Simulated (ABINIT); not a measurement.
# Au (Fm-3m) in ABINIT: settings compared

The runs below take Au through equation of state, with PBEsol, PBE.

Everything below comes from runs of ABINIT 10.8.3 (patched build). Logs are shortened: lines on timing, memory, paths and dates and some standing lists are left out, and cuts for length are marked. The log counts tension as positive stress, the text compression.

**The experiment to reproduce.**

From “Exploring toroidal anvil profiles for larger sample volumes above 4 Mbar”, 2024, pmc:11102561, for a bulk crystal of Au: bulk modulus 167 GPa.

The runs below are set against these values where they give the same quantity.

**1. The structure**

Symmetry: Fm-3m, No. 225, cubic system. The conventional cell has a = 4.070 Å, b = 4.070 Å, c = 4.070 Å, α = 90.00°, β = 90.00°, γ = 90.00°. Around Au (site symmetry m-3m) lie 12 Au at 2.88 Å.

**2. Equation of state, PBEsol**

The input, run.abi:

```
# Datasets: one volume each
ndtset 7
getwfk -1
scalecart1 3*0.9795861087
scalecart2 3*0.9864848297
scalecart3 3*0.9932883884
scalecart4 3*1.0000000000
scalecart5 3*1.0066227096
scalecart6 3*1.0131594038
scalecart7 3*1.0196128224

# Pseudopotentials
pp_dirpath "./"
pseudos "Au.upf"

# Structure
acell 2.8779245994 2.8779245994 2.8779245994 Angstrom
rprim
     0.0000000000     0.7071067812     0.7071067812
     0.7071067812     0.0000000000     0.7071067812
     0.7071067812     0.7071067812     0.0000000000
ntypat 1
znucl 79
natom 1
typat 1
xred
     0.0000000000     0.0000000000     0.0000000000

# Plane-wave basis
ecut 38.0

# k points
kptopt 1
ngkpt 11 11 11
nshiftk 1
shiftk 0.0 0.0 0.0

# Exchange and correlation
ixc -116133

# Bands and occupations
nband 14
occopt 3
tsmear 0.05 eV

# SCF cycle
nstep 100
tolvrs 1.0e-10

# Output
iomode 3
prtwf 1
prtden 0
prteig 0
prtebands 0
enunit 2
```

Potentials or basis: PseudoDojo NC SR PBEsol v0.4.1 standard.

Launch:

```
> abinit run.abi > log 2>&1
```

run.abo:

```text
.Version 10.8.3 of ABINIT
 DATASET    1 : space group Fm -3 m (#225); Bravais cF (face-center cubic)
================================================================================
 Values of the parameters that define the memory need for DATASET  1.
     intxc =       0    ionmov =       0      iscf =       7    lmnmax =       7
     lnmax =       7     mgfft =      30  mpssoang =       4    mqgrid =    3001
     natom =       1  nloc_mem =       1    nspden =       1   nspinor =       1
    nsppol =       1      nsym =      48    n1xccc =    2501    ntypat =       1
    occopt =       3   xclevel =       2
       mpw =        1219          nfft =       27000          nkpt =          56
================================================================================
================================================================================
[... 61 lines left out ...]
 DATASET    7 : space group Fm -3 m (#225); Bravais cF (face-center cubic)
================================================================================
 Values of the parameters that define the memory need for DATASET  7.
     intxc =       0    ionmov =       0      iscf =       7    lmnmax =       7
     lnmax =       7     mgfft =      32  mpssoang =       4    mqgrid =    3001
     natom =       1  nloc_mem =       1    nspden =       1   nspinor =       1
    nsppol =       1      nsym =      48    n1xccc =    2501    ntypat =       1
    occopt =       3   xclevel =       2
       mpw =        1363          nfft =       32768          nkpt =          56
================================================================================
================================================================================

--------------------------------------------------------------------------------
------------- Echo of variables that govern the present computation ------------
--------------------------------------------------------------------------------
 -outvars: echo values of preprocessed input variables --------
            acell      5.4384893039E+00  5.4384893039E+00  5.4384893039E+00 Bohr
              amu      1.96966540E+02
             ecut      3.80000000E+01 Hartree
           enunit           2
           getwfk          -1
                       outvar_i_n : Printing only first  50 k-points.
              ixc     -116133
           jdtset        1    2    3    4    5    6    7
                       outvar_i_n : Printing only first  50 k-points.
         kptrlatt       11    0    0      0   11    0      0    0   11
          kptrlen1     5.86021543E+01
          kptrlen2     5.90148591E+01
          kptrlen3     5.94218710E+01
          kptrlen4     5.98233823E+01
          kptrlen5     6.02195752E+01
          kptrlen6     6.06106224E+01
          kptrlen7     6.09966877E+01
            natom           1
            nband          14
           ndtset           7
            ngfft1         30      30      30
            ngfft2         30      30      30
            ngfft3         30      30      30
            ngfft4         32      32      32
            ngfft5         32      32      32
            ngfft6         32      32      32
            ngfft7         32      32      32
             nkpt          56
            nstep         100
             nsym          48
           ntypat           1
                       prtocc : prtvol=0, do not print more k-points.
           occopt           3
           prtden           0
        prtebands           0
           prteig           0
            rprim1     0.0000000000E+00  6.9267198023E-01  6.9267198023E-01
                       6.9267198023E-01  0.0000000000E+00  6.9267198023E-01
                       6.9267198023E-01  6.9267198023E-01  0.0000000000E+00
            rprim2     0.0000000000E+00  6.9755011263E-01  6.9755011263E-01
                       6.9755011263E-01  0.0000000000E+00  6.9755011263E-01
                       6.9755011263E-01  6.9755011263E-01  0.0000000000E+00
            rprim3     0.0000000000E+00  7.0236095512E-01  7.0236095512E-01
                       7.0236095512E-01  0.0000000000E+00  7.0236095512E-01
                       7.0236095512E-01  7.0236095512E-01  0.0000000000E+00
            rprim4     0.0000000000E+00  7.0710678120E-01  7.0710678120E-01
                       7.0710678120E-01  0.0000000000E+00  7.0710678120E-01
                       7.0710678120E-01  7.0710678120E-01  0.0000000000E+00
            rprim5     0.0000000000E+00  7.1178974407E-01  7.1178974407E-01
                       7.1178974407E-01  0.0000000000E+00  7.1178974407E-01
                       7.1178974407E-01  7.1178974407E-01  0.0000000000E+00
            rprim6     0.0000000000E+00  7.1641188486E-01  7.1641188486E-01
                       7.1641188486E-01  0.0000000000E+00  7.1641188486E-01
                       7.1641188486E-01  7.1641188486E-01  0.0000000000E+00
            rprim7     0.0000000000E+00  7.2097514092E-01  7.2097514092E-01
                       7.2097514092E-01  0.0000000000E+00  7.2097514092E-01
                       7.2097514092E-01  7.2097514092E-01  0.0000000000E+00
          spgroup         225
           tolvrs      1.00000000E-10
           tsmear      1.83746611E-03 Hartree
            typat      1
                       outvars : Printing only first  50 k-points.
            znucl       79.00000

================================================================================

 chkinp: Checking input parameters for consistency, jdtset=   1.

 chkinp: Checking input parameters for consistency, jdtset=   2.

 chkinp: Checking input parameters for consistency, jdtset=   3.

 chkinp: Checking input parameters for consistency, jdtset=   4.
[... 18 lines left out ...]
 Real(R)+Recip(G) space primitive vectors, cartesian coordinates (Bohr,Bohr^-1):
 R(1)=  0.0000000  3.7670892  3.7670892  G(1)= -0.1327285  0.1327285  0.1327285
 R(2)=  3.7670892  0.0000000  3.7670892  G(2)=  0.1327285 -0.1327285  0.1327285
 R(3)=  3.7670892  3.7670892  0.0000000  G(3)=  0.1327285  0.1327285 -0.1327285
 Unit cell volume ucvol=  1.0691723E+02 bohr^3
 Angles (23,13,12)=  6.00000000E+01  6.00000000E+01  6.00000000E+01 degrees

 getcut: wavevector=  0.0000  0.0000  0.0000  ngfft=  30  30  30
         ecut(hartree)=     38.000   => boxcut(ratio)=   2.03154

--- Pseudopotential description ------------------------------------------------
- pspini: atom type   1  psp file is ./Au.upf
12 -116133 3 -1 1340                          pspcod,pspxc,lmax,lloc,mmax
     nproj     2     2     2     1

   6.12166457E+02                                ecore*ucvol(ha*bohr**3)
--------------------------------------------------------------------------------

================================================================================

--- !BeginCycle
iteration_state: {dtset: 1, }
solver: {iscf: 7, nstep: 100, nline: 4, wfoptalg: 0, }
tolerances: {tolvrs: 1.00E-10, }
...

     iter   Etot(hartree)      deltaE(h)  residm     vres2
 ETOT  1  -147.37176574071    -1.474E+02 1.676E-01 6.101E+01
 ETOT  2  -147.40950121503    -3.774E-02 8.942E-03 4.175E+01
 ETOT  3  -147.42081935037    -1.132E-02 3.485E-03 1.248E-02
 ETOT  4  -147.42082405418    -4.704E-06 6.576E-04 1.238E-04
 ETOT  5  -147.42082406488    -1.069E-08 1.424E-04 5.629E-06
 ETOT  6  -147.42082406604    -1.163E-09 8.528E-05 2.862E-09
 ETOT  7  -147.42082406604     8.527E-14 2.229E-05 1.224E-11
[... 970 lines left out ...]
 Cartesian components of stress tensor (hartree/bohr^3)
  sigma(1 1)=  2.65970521E-04  sigma(3 2)=  0.00000000E+00
  sigma(2 2)=  2.65970521E-04  sigma(3 1)=  0.00000000E+00
  sigma(3 3)=  2.65970521E-04  sigma(2 1)=  0.00000000E+00

-Cartesian components of stress tensor (GPa)         [Pressure= -7.8251E+00 GPa]
- sigma(1 1)=  7.82512288E+00  sigma(3 2)=  0.00000000E+00
- sigma(2 2)=  7.82512288E+00  sigma(3 1)=  0.00000000E+00
- sigma(3 3)=  7.82512288E+00  sigma(2 1)=  0.00000000E+00

== END DATASET(S) ==============================================================
================================================================================

 -outvars: echo values of variables after computation  --------
            acell      5.4384893039E+00  5.4384893039E+00  5.4384893039E+00 Bohr
           etotal1    -1.4742082407E+02
           etotal2    -1.4742176475E+02
           etotal3    -1.4742233533E+02
           etotal4    -1.4742258134E+02
           etotal5    -1.4742254296E+02
           etotal6    -1.4742225567E+02
           etotal7    -1.4742175104E+02
            fcart1    -0.0000000000E+00 -0.0000000000E+00 -0.0000000000E+00
            fcart2    -0.0000000000E+00 -0.0000000000E+00 -0.0000000000E+00
            fcart3    -0.0000000000E+00 -0.0000000000E+00 -0.0000000000E+00
            fcart4    -0.0000000000E+00 -0.0000000000E+00 -0.0000000000E+00
            fcart5    -0.0000000000E+00 -0.0000000000E+00 -0.0000000000E+00
            fcart6    -0.0000000000E+00 -0.0000000000E+00 -0.0000000000E+00
            fcart7    -0.0000000000E+00 -0.0000000000E+00 -0.0000000000E+00
            rprim1     0.0000000000E+00  6.9267198023E-01  6.9267198023E-01
                       6.9267198023E-01  0.0000000000E+00  6.9267198023E-01
                       6.9267198023E-01  6.9267198023E-01  0.0000000000E+00
            rprim2     0.0000000000E+00  6.9755011263E-01  6.9755011263E-01
                       6.9755011263E-01  0.0000000000E+00  6.9755011263E-01
                       6.9755011263E-01  6.9755011263E-01  0.0000000000E+00
            rprim3     0.0000000000E+00  7.0236095512E-01  7.0236095512E-01
                       7.0236095512E-01  0.0000000000E+00  7.0236095512E-01
[... 9 lines left out ...]
                       7.1641188486E-01  7.1641188486E-01  0.0000000000E+00
            rprim7     0.0000000000E+00  7.2097514092E-01  7.2097514092E-01
                       7.2097514092E-01  0.0000000000E+00  7.2097514092E-01
                       7.2097514092E-01  7.2097514092E-01  0.0000000000E+00
           strten1    -5.0142908996E-04 -5.0142908996E-04 -5.0142908996E-04
                       0.0000000000E+00  0.0000000000E+00  0.0000000000E+00
           strten2    -3.2794029205E-04 -3.2794029205E-04 -3.2794029205E-04
                       0.0000000000E+00  0.0000000000E+00  0.0000000000E+00
           strten3    -1.7570111724E-04 -1.7570111724E-04 -1.7570111724E-04
                       0.0000000000E+00  0.0000000000E+00  0.0000000000E+00
           strten4    -4.2247237147E-05 -4.2247237147E-05 -4.2247237147E-05
                       0.0000000000E+00  0.0000000000E+00  0.0000000000E+00
           strten5     7.4627091612E-05  7.4627091612E-05  7.4627091612E-05
                       0.0000000000E+00  0.0000000000E+00  0.0000000000E+00
           strten6     1.7680531803E-04  1.7680531803E-04  1.7680531803E-04
                       0.0000000000E+00  0.0000000000E+00  0.0000000000E+00
           strten7     2.6597052078E-04  2.6597052078E-04  2.6597052078E-04
                       0.0000000000E+00  0.0000000000E+00  0.0000000000E+00
 Calculation completed.
```

Run time: 2.5 min. Hardware: 1 thread of Arm Neoverse V1, shared host; peak memory 0.11 GiB.

What came out:

- Equilibrium volume: 16.97 Å³/atom
- Bulk modulus: 176 GPa
- Pressure derivative of the bulk modulus: 5.7

Energy against volume, from the lowest point:
```tsv
volume (Å³/atom)	energy (meV/atom)
15.843	47.82
16.181	22.22
16.518	6.69
16.855	0.00
17.192	1.04
17.529	8.86
17.866	22.59
```

Caveat: pressures at fixed basis lie under the slope of the energies. Spin-orbit coupling is left out, which matters for the levels of Au.

**3. Equation of state, PBE**

The input, run.abi:

```
# Datasets: one volume each
ndtset 7
getwfk -1
scalecart1 3*0.9795861087
scalecart2 3*0.9864848297
scalecart3 3*0.9932883884
scalecart4 3*1.0000000000
scalecart5 3*1.0066227096
scalecart6 3*1.0131594038
scalecart7 3*1.0196128224

# Pseudopotentials
pp_dirpath "./"
pseudos "Au.GGA_PBE-JTH.xml"

# Structure
acell 3*1.0 Angstrom
rprim
     0.0000000000     2.0350000000     2.0350000000
     2.0350000000     0.0000000000     2.0350000000
     2.0350000000     2.0350000000     0.0000000000
ntypat 1
znucl 79
natom 1
typat 1
xred
     0.0000000000     0.0000000000     0.0000000000

# Plane-wave basis
ecut 20.0
pawecutdg 40.0
pawxcdev 0

# k points
kptopt 1
ngkpt 11 11 11
nshiftk 1
shiftk 0.0 0.0 0.0

# Exchange and correlation
ixc 11

# Bands and occupations
nband 10
occopt 3
tsmear 0.05 eV

# SCF cycle
nstep 100
tolvrs 1.0e-9

# Output
iomode 3
prtwf 1
prtden 0
prteig 0
prtebands 0
enunit 1
```

Potentials or basis: JTH PAW PBE v2.0.

Launch:

```
> abinit run.abi > log 2>&1
```

Wall time 79 s (1 thread of Arm Neoverse V1, shared host); peak memory 0.13 GiB.

Results (log left out):

```yaml
Equilibrium_volume: "17.98 Å³/atom (rough: see the caveat)"
Bulk_modulus: 142 GPa (rough)
```

Energy against volume, from the lowest point:
```tsv
volume (Å³/atom)	energy (meV/atom)
15.843	150.38
16.181	101.58
16.518	63.89
16.855	36.00
17.192	16.74
17.529	5.02
17.866	0.00
```

Caveat: pressures at fixed basis lie under the slope of the energies; the minimum lies near or beyond the end of the volumes run.

**4. Comparison with measurements**

Step 2. Measured bulk modulus of Au: 167 GPa (quoted in “Exploring toroidal anvil profiles for larger sample volumes above 4 Mbar”, 2024, pmc:11102561). This calculation gives 176 GPa (+5.6 %). The fit is for a static lattice scaled at fixed shape and fixed fractional positions.
